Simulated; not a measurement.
A 6-atom cell of FeP2 (Pnnm) from a materials database, relaxed with r2SCAN, was run in a plane-wave code under altered settings. All numbers are computed, without spin polarisation but where a row says otherwise.

```yaml
crystal:
  lattice:
    - [4.92854, 0.00000, 0.00000]
    - [0.00000, 5.63342, 0.00000]
    - [0.00000, 0.00000, 2.71711]
  atoms:
    - { symbol: Fe, position: [0.50000, 0.50000, 0.50000] }
    - { symbol: Fe, position: [0.00000, 0.00000, 0.00000] }
    - { symbol: P, position: [0.32868, 0.86922, 0.50000] }
    - { symbol: P, position: [0.67132, 0.13078, 0.50000] }
    - { symbol: P, position: [0.17132, 0.36922, 0.00000] }
    - { symbol: P, position: [0.82868, 0.63078, 0.00000] }
```

The base run's other keys:
```yaml
kpoints:
  mp_grid: { grid: [2, 2, 4] }
hamiltonian:
  xc: hse06
scf:
  occupations: { method: fixed }
  n_extra_bands: 5
```

It takes 22 iterations with 1487 plane waves at 420 eV and 12 k points, and leaves a mean stress of -4.00 GPa. The gap over this mesh is 1.557 eV. It ran on 4 threads of Intel(R) Xeon(R) Processor @ 2.50GHz (Skylake/Cascade Lake), on a shared host.

Outcomes, with energy and stress as changes against the base:
```
                                 setting            outcome  ΔF (meV/atom)  Δ mean stress (GPa)  gap on the mesh (eV)  iterations  wall time
PBE hybrid, exx coeff 0.5, omega 0.1 1/Å          converged              –                 -3.4                 3.603          37       51 s
                      basis.ecutwfc: 250  converged, warned          +1070                 +2.6                 1.482          29       25 s
```
A dash marks a value that wasn't obtained or can't be compared. Stress is positive in compression. The base took 39 s. The base's mesh is coarse for a hybrid, so its own values aren't converged.

- PBE hybrid, exx coeff 0.5, omega 0.1 1/Å. That is 50 % exact exchange, screened with ω = 0.1 1/Å, against HSE06's 25 % screened at 0.208 1/Å. The mean stress moves by -3.4 GPa and the gap on the mesh by +2.045 eV (to 3.603). Totals of different functionals aren't comparable. The program warns that on this mesh the truncation of the exchange isn't bounded, so part of the change can be an error of the mesh.
- basis.ecutwfc: 250. 673 plane waves in place of 1487. The free energy moves by +1070 meV an atom, the mean stress by +2.6 GPa and the gap on the mesh by -0.075 eV (to 1.482). The basis is too small: these are errors of the cutoff. Warned: cutoff below recommended, metallic iterate.

The stress of a hybrid is loosely converged in these runs.

The meshes of the hybrids are coarse, so their gaps aren't converged to the digits shown.
